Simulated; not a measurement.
All-electron card of ScB₂

```
CELL_PARAMETERS angstrom
3.15000 0.00000 0.00000
-1.57500 2.72798 0.00000
0.00000 0.00000 3.52000
ATOMIC_POSITIONS crystal
Sc 0.00000 0.00000 0.00000
B 0.33333 0.66667 0.50000
B 0.66667 0.33333 0.50000
```

Atom numbers follow the list: Sc1, B2, B3.

Conventional cell: a = 3.150 Å, b = 3.150 Å, c = 3.520 Å, α = 90.00°, β = 90.00°, γ = 120.00°. Sc (atom 1) has 12 B at 2.53 Å as nearest neighbours. B (atom 2) has 3 B at 1.82 Å as nearest neighbours.

The cell is COD entry 1510831, as deposited and not checked against the literature; nothing was relaxed.

Spin polarisation is left out, and whether a magnetic state lies lower isn't shown here.

All numbers are computed: DFT, PBE, all-electron LAPW, scalar-relativistic; DFT, PBE, PAW with the program's default frozen-core files, scalar-relativistic.

For LAPW: a Γ-centred 12×12×9 k mesh, Fermi–Dirac smearing of 0.03 eV, basis error target 1 meV/atom, no spin polarisation. PAW takes a cutoff of 420 eV at this cell. The runs share mesh, smearing and spin set-up. Values come from LAPW unless marked.

```
Pressure at this cell                                                                                                  : -0.79 GPa
Band gap                                                                                                               : none: with an odd electron count and no spin polarisation the bands can't all be full, a metal in this set-up (spin order or a larger cell could open a gap)
Stress xx, yy, zz (compression positive)                                                                               : -1.24, -1.24, 0.09 GPa
Density of states at the Fermi level (0.2 eV bin)                                                                      : 0.93 states/eV per cell
Löwdin charges (with 0.02 e of the cell spilling out of the atomic basis, so their sizes and signs hang on that basis) : Sc1 0.91, B2 -0.44 e
Bader charges (from the PAW run)                                                                                       : Sc1 +1.53, B2 -0.76 e
Volume per atom                                                                                                        : 10.08 Å³
```

Timing: of two timed runs behind this (inputs of 3 atoms), the shorter took 17 s of wall time and the longer 21 s, on one thread (processor not recorded). The program was a development build.
